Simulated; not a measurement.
## Defect calculation, host BP

These are results of DFT PBE, scalar-relativistic, plane waves, PAW, not measurements. Run with 420 eV cutoff, 3×3×3 k-mesh, Gaussian smearing of 0.01 eV, collinear spin in charge +1, -1 alone.

Host crystal, relaxed:

```
B P
1.0
     0.00000    2.27410    2.27410
     2.27410    0.00000    2.27410
     2.27410    2.27410    0.00000
B P
1 1
Direct
  0.00000 0.00000 0.00000
  0.25000 0.25000 0.25000
```

Supercell of 16 atoms, rows in host cell vectors: 0 -2 2; 0 0 2; -2 0 2. Atoms relax at the host's cell, keeping the symmetry that the supercell leaves at the site. The cell is small, so energies carry finite-size errors of tenths of an eV. The host's Kohn–Sham gap is 1.25 eV. Atoms are taken from and returned to the elements' standard states. Charged cells are corrected for image charges with the computed static dielectric tensor (mean 9.3) and aligned with the host's potential at far atoms (alignment terms reach 1.53 eV; the program doubts the alignment in some charges, where it is up to 1.53 eV). No band-filling term is added, and the Fermi level counts from the host's valence band top.

Spin-orbit coupling is left out, which matters for the bands and energies of heavy elements.

The defect is a foreign atom on a B site at (0.000, 0.000, 0.000) of the host cell.

```json
{"charge": "+1", "E_f at the valence band top (eV)": "7.71", "over the neutral state (eV)": "-0.71", "moment (μB)": "0.33", "largest move (Å)": "0.30", "atoms near the site": "4 P at 2.27 Å"}
{"charge": "0", "E_f at the valence band top (eV)": "8.43", "over the neutral state (eV)": "0.00", "moment (μB)": "0.00", "largest move (Å)": "0.27", "atoms near the site": "4 P at 2.24 Å"}
{"charge": "-1", "E_f at the valence band top (eV)": "10.08", "over the neutral state (eV)": "1.65", "moment (μB)": "0.10", "largest move (Å)": "0.29", "atoms near the site": "4 P at 2.26 Å"}
```

Among the charges computed the stable one is +1 at the valence band top, changing to 0 at 0.71 eV. In charge +1, 0, -1 the cell has partly filled bands: a level of the defect may be part filled, the carrier may sit in the host's bands, or levels may cross between the k points, so transitions that involve it are doubtful. Without the alignment that the program doubts, the level (+1/0) would lie at 2.04 eV, outside the gap, so these runs don't decide whether the defect changes charge there. Fractional moments come from partly filled bands of the small cell.

Problem. Which element is it? Judge by the nearest distance in charge 0 and covalent radii.
A. N
B. Tl
C. Sr
D. Y
E. Ca

Solution. B. The nearest neighbour is P at 2.24 Å, and the summed covalent radii with P are 2.83 Å for Ca, 1.78 Å for N, 3.02 Å for Sr, 2.52 Å for Tl, 2.97 Å for Y, so Tl fits best. Bonds can miss such sums by a tenth of an ångström or more.

Timing: 7 of the runs behind this (inputs of 2 to 16 atoms) needed 0.82 to 9.3 s of wall time each (median 5.6 s), on 1 to 8 threads of Arm Neoverse N1 or Intel Xeon 6975P-C (Granite Rapids), where recorded. Of these: PBE single point, 1.8 s on 4 threads; PBE relaxation (3 runs), 4.8 to 7.4 s each on 4 threads. Each time covers all that its run computed. Some machines were shared, and the program was a development build.
